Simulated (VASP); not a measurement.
Runs of VASP 6.6.1 on BeS. The structure is cubic, space group F-43m (No. 216). Conventional cell: a = 4.850 Å, b = 4.850 Å, c = 4.850 Å, α = 90.00°, β = 90.00°, γ = 90.00°. S (site symmetry -43m) is surrounded by 4 Be at 2.10 Å. Around Be (site symmetry -43m) lie 4 S at 2.10 Å. 

```tsv
task	level	potentials or basis	spin	cell	cutoff (eV)	smearing	other keys	gap on the mesh (eV)	pressure (GPa)
single point	RPBE	VASP PAW PBE potentials, release 64 (S, Be)	off	as given	500	gaussian 0.02 eV	-	3.31	3.8
optical spectrum	PBEsol+rVV10	VASP PAW PBE potentials, release 64 (S, Be)	off	as given	520	gaussian 0.05 eV	-	3.00	(b)
band structure	PBE+rVV10	VASP PAW PBE potentials, release 54 (S, Be)	off	volume scaled by 1.25	520	gaussian 0.01 eV	MAXMIX = 10; ADDGRID = yes	3.49	-13.6
density of states	RPBE	VASP PAW PBE potentials, release 64 (S, Be)	off	atoms moved at random, drawn with an rms of 0.1 Å	500	gaussian 0.05 eV	-	2.85	4.9
relaxation of the atoms	RPBE+D3	VASP PAW PBE potentials, release 64 (S, Be_sv)	off	atoms relaxed from: atoms moved at random, drawn with an rms of 0.05 Å	520	gaussian 0.05 eV	-	3.31	-0.7
relaxation of cell and atoms	PBE+TS	VASP PAW PBE potentials, release 64 (S, Be)	collinear, random start	relaxed	580	tetrahedron, uncorrected 0.005 eV	ISMEAR = -4; SIGMA = 0.005	3.21	0.0
single point	AM05+D4	VASP PAW PBE potentials, release 64 (S, Be)	off	as given	520	fermi-dirac 0.02 eV	ALGO = Normal	3.09	(a)
```

Alike in all rows: k mesh 9 × 9 × 9.

Question: Estimate the missing entries.

Answer: (a) -1.6; (b) -0.8.

Caveats: an odd mesh through Γ misses points on the zone boundary, where band edges often lie (some runs); the PAW data sets were made with another functional, which shifts forces and pressure a little (some runs); spectra need much finer meshes, so this one isn't converged (some runs); independent-particle spectra lack excitons (some runs).

The runs don't all hold the same shells in valence.

Run times: 7 timed runs behind this (inputs of 2 atoms) took 5.9 s to 2.4 min of wall time each (median 46 s), on one MPI rank of Intel Xeon Platinum 8559C (Emerald Rapids). Of these: RPBE single point, 5.9 s; AM05+D4 single point, 11 s; RPBE+D3 relaxation, 2.4 min. Launch command of the longest: `mpirun -np 1 vasp_std > vasp.out`. The times give a sense of scale, and aren't a controlled comparison. The hosts were shared with other jobs.
